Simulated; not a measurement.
**Rb3H5Pt, one structure, two calculations**

Cell: a Materials Project structure (computed, not necessarily an observed phase), atoms as given.

Space group P4/mbm (No. 127); a = 7.7341, c = 5.9553 Å.

```csv
site,Wyckoff,site symmetry,x,y,z
Rb1,2a,4/m..,0.5000,0.5000,0.0000
Rb3,4h,m.2m,0.1838,0.6838,0.5000
H7,2b,4/m..,0.5000,0.5000,0.5000
H9,8k,..m,0.6080,0.1080,0.8068
Pt,2d,m.mm,0.5000,0.0000,0.0000
```

One atom of each set is listed.

First run. Method: Kohn–Sham DFT, PBE, plane waves and PAW, scalar-relativistic, 420 eV cutoff, Γ-centred 4×4×5 k-points, Fermi–Dirac smearing 0.05 eV.

```csv
site,V_zz (10²¹ V/m²),η
Rb1,-1.77,0.00
Rb3,-2.49,0.40
H7,-0.035,0.00
H9,1.30,0.04
Pt,64.2,0.06
```

Second run. The same atoms and settings, except that the functional is r2SCAN and the cutoff is 500 eV.

Task: What does the second run give?

Result: 

| site | V_zz | η | change of V_zz |
| --- | --- | --- | --- |
| Rb1 | -2.04 | 0.00 | -0.27 |
| Rb3 | -2.64 | 0.33 | -0.15 |
| H7 | -0.038 | 0.00 | 0.00 |
| H9 | 1.29 | 0.04 | -0.01 |
| Pt | 71.1 | 0.06 | +6.92 |

The largest change of V_zz is on Pt, from 64.2 to 71.1. In per cent, |V_zz| changes by +6 to +15 on Rb, 0 on H, +11 on Pt (all sites that start above 0.5).

Spin–orbit coupling is left out, which by the program's warning shifts gradients at and beside heavy atoms such as Pt by some per cent, and by up to a factor of two.
For the second run: With these PAW files V_zz is typically within 2 to 3 % of all-electron values, but misses above 10 % occur on Pt.

Run times: of two timed runs behind this (inputs of 18 atoms), the shorter took 31 s of wall time and the longer 61 s, on one thread of Intel Xeon Platinum 8375C (Ice Lake). Launch command: `dft run input.yaml --threads 1 --pin off --max-ram 2560MiB --backend cpu --events-out ev --progress --plain --runs-dir out`. The hosts were shared with other jobs. The program was a development build.
